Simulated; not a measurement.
VInO₄: a ladder of calculations

Cell of run 1: a COD entry, taken as it stands.

Space group Cmcm (No. 63); a = 5.7650, b = 8.5420, c = 6.5920 Å.

| site | Wyckoff | site symmetry | x | y | z |
| --- | --- | --- | --- | --- | --- |
| V | 4c | m2m | 0.5000 | 0.8626 | 0.2500 |
| In | 4a | 2/m.. | 0.0000 | 0.0000 | 0.0000 |
| O5 | 8f | m.. | 0.5000 | 0.7503 | 0.0434 |
| O9 | 8g | ..m | 0.7593 | 0.9787 | 0.2500 |

One atom of each set is listed; the run and its k-mesh use a cell of 12 atoms with edges of 5.15, 5.15, 6.59 Å.

Relaxed positions (PBE, cell held):

V (0.5000, 0.8612, 0.2500)
In (0.0000, 0.0000, 0.0000)
O5 (0.5000, 0.7502, 0.0423)
O9 (0.7553, 0.9784, 0.2500)

All runs are DFT with the program (plane waves and PAW, scalar-relativistic unless spin–orbit coupling is named, Γ-centred meshes, Fermi–Dirac smearing where given) in this cell.

Run 1: PBE, atoms as given; 420 eV, 5×5×4 k-points, smearing 0.02 eV.
Run 2: PBE, atoms relaxed; 420 eV, 5×5×4 k-points, smearing 0.02 eV.
Run 3: r2SCAN, at the relaxed atoms; 500 eV, 5×5×4 k-points, smearing 0.02 eV.

**Question.** What does each run give, and what moves the gradients most?

**Answer.** 

```
run    V V_zz (η)   In V_zz (η)  O5 V_zz (η)   O9 V_zz (η)
  1  -0.64 (0.68)  -4.26 (0.78)  2.89 (0.05)  -5.24 (0.27)
  2   0.53 (0.96)   3.95 (0.53)  3.07 (0.02)  -5.15 (0.31)
  3   0.64 (0.71)   3.85 (0.51)  3.07 (0.12)  -5.04 (0.37)
```

V_zz in 10²¹ V/m². Against run 1, the gradient tensors on these sites move by at most 1.39 in run 2 (In), 1.41 in run 3 (In). Taken one at a time, the positions of the atoms (as given or relaxed) move the tensors on these sites by up to 1.39 (largest principal value of the change, on In), the functional (r2SCAN with its higher cutoff) by 0.41 (O5). On some sites the largest principal value moves to another axis from run to run, and the sign of V_zz can flip with it.

Without spin–orbit coupling (the program notes it for In) the gradients can shift by some per cent, and by up to a factor of two, as the program warns. In runs 1, 3 the atoms aren't at the calculated equilibrium (largest force 0.50, 0.31 eV/Å).

Cost: 3 timed runs behind this (inputs of 12 atoms) needed 22 to 62 s of wall time each, on one thread of Intel Xeon Platinum 8259CL (Skylake/Cascade Lake). Launch command: `dft run input.yaml --threads 1 --pin off --max-ram 2560MiB --backend cpu --events-out ev --progress --plain --runs-dir out`. The hosts were shared with other jobs. The program was a development build.
